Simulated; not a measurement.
Clean, relaxed (100) surface of ZnSe, space group F-43m (No. 216) (top face towards +c; atoms held fixed, by place in the list: 1, 2, 3):

```
CELL_PARAMETERS angstrom
3.98327 0.00000 0.00000
0.00000 3.98327 0.00000
0.00000 0.00000 24.04150
ATOMIC_POSITIONS crystal
Se 0.00000 0.50000 0.35356
Zn 0.50000 0.50000 0.41213
Se 0.50000 0.00000 0.47071
Zn 0.00000 0.00000 0.52527
Se 0.00000 0.50000 0.58974
Zn 0.50000 0.50000 0.64432
```

All numbers below come from an electronic-structure code, DFT PBEsol, scalar-relativistic, plane waves, PAW. Settings: cutoff 420 eV, Γ-centred mesh 7×7×1 on the computed 6-atom cell, Gaussian smearing of 0.05 eV; no spin polarisation. The cell repeats along c with a dipole correction in the vacuum.

With the adsorbate the run is spin-polarised, so any moments that the slab's own atoms take up count into E_ads.

Ag (atom) is put at the top (Zn) at (0.50, 0.50) site, one adsorbate per 15.9 Å², and relaxed. The adsorption energy is E(slab + adsorbate) − E(slab) − E(free adsorbate, spin-polarised where open-shell). Heights count from the highest slab atom after relaxation. Bonded neighbours lie within 1.25 times the sum of covalent radii (1.35 for H) and, on that scale, within 12 % of the closest. With the adsorbate the cell is lengthened along c to keep the vacuum.

(1) How strongly does it bind, and where does its anchoring atom end?

(2) How high does its anchoring atom sit over the highest slab atom, and what is the shortest contact with the surface?

(3) The clean slab's gap is 0.04 eV. What is it with the adsorbate?

Each end is the local minimum or symmetric point that its start leads to. This ideal cut is polar: the work functions of its two faces differ by 2.5 eV. Real polar faces reconstruct or get covered, and then bind electron donors or acceptors far more weakly. The slab is only 7.0 Å thick, so the energies aren't converged with thickness.

Results:

(1) -2.34 eV; at (0.50, 0.50), 1 bonded neighbour (Zn).

(2) 2.42 Å; Ag–Zn 2.42 Å.

(3) None (metal or semimetal).

Wall time of the runs, where recorded: PBEsol cell relaxation (2 atoms), 12 s on one thread; PBEsol single point, 39 s on one thread; PBEsol relaxation (3 runs, 6 to 7 atoms), 23 s to 7.7 min each on 2 threads. They ran on AMD EPYC 9R45 (Zen 5) or Arm Neoverse V1 (where recorded). Launch command of the longest: `dft run input.yaml --threads 2 --pin off --max-ram 5120MiB --backend cpu --events-out ev --progress --plain --runs-dir out`. This isn't a like-for-like benchmark. Some hosts were shared, and the program was a development build.
